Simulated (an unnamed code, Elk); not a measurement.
## MgF2: Kohn–Sham core eigenvalues

```
Mg F
1.0
     4.62130    0.00000    0.00000
     0.00000    4.62130    0.00000
     0.00000    0.00000    3.01590
Mg F
2 4
Direct
  0.00000 0.00000 0.00000
  0.50000 0.50000 0.50000
  0.30280 0.30280 0.00000
  0.19720 0.80280 0.50000
  0.69720 0.69720 0.00000
  0.80280 0.19720 0.50000
```

Atom numbers follow the list: Mg1, Mg2, F3, F4, F5, F6.

The conventional cell has a = 4.621 Å, b = 4.621 Å, c = 3.016 Å, α = 90.00°, β = 90.00°, γ = 90.00°. Mg (atom 1) is surrounded by 6 F at 1.98 Å. F (atom 3) is surrounded by 3 Mg at 1.98 Å.

The geometry is COD entry 9007534, unchecked; take it as a test cell.

Computed with DFT, PBE, all-electron APW+lo, Dirac cores, scalar-relativistic bands in Elk 11.2.3 with local patches.

Sampling and basis: a Γ-centred 5×5×7 k mesh, Fermi–Dirac smearing of 0.0272 eV, R·Kmax = 7.5 on the mean sphere radius, lmax = 10, no spin polarisation; local orbitals for empty d or f shells were added to the species files; the unnamed code's LAPW agrees with Elk's plain run of this crystal within 0.15 eV in the gap (where the two part, Elk's levels and gaps are left out).

Levels are Kohn–Sham eigenvalues in eV below the valence-band top. Cores are solved by the Dirac equation on point nuclei, without Breit or QED terms; the bands are scalar-relativistic. These are initial-state values: measured binding energies are usually larger (except deep s levels of the heaviest atoms), while splittings and shifts carry over better.

F3 (sphere radius 1.63 bohr, 8.39 e inside): 1s 651.31

Question: List the core levels of Mg1.

Answer: 1s 1250.41.

Shifts from these values (positive: deeper below the valence-band top) under changes of the run:

```
               change  Mg1 1s (eV)  F3 1s (eV)
volume scaled by 0.96        -0.22        0.00
volume scaled by 0.99        -0.06        0.00
volume scaled by 1.02        +0.11        0.00
volume scaled by 1.06        +0.32        0.00
volume scaled by 0.94        -0.34       -0.01
volume scaled by 0.98        -0.11        0.00
volume scaled by 1.01        +0.05        0.00
volume scaled by 1.04        +0.22        0.00
```

Wall-clock times with 6 atoms in the input: unnamed code, 16 s, on 2 threads. The times give a sense of scale. The hosts were shared with other jobs. The unnamed code was a development build.
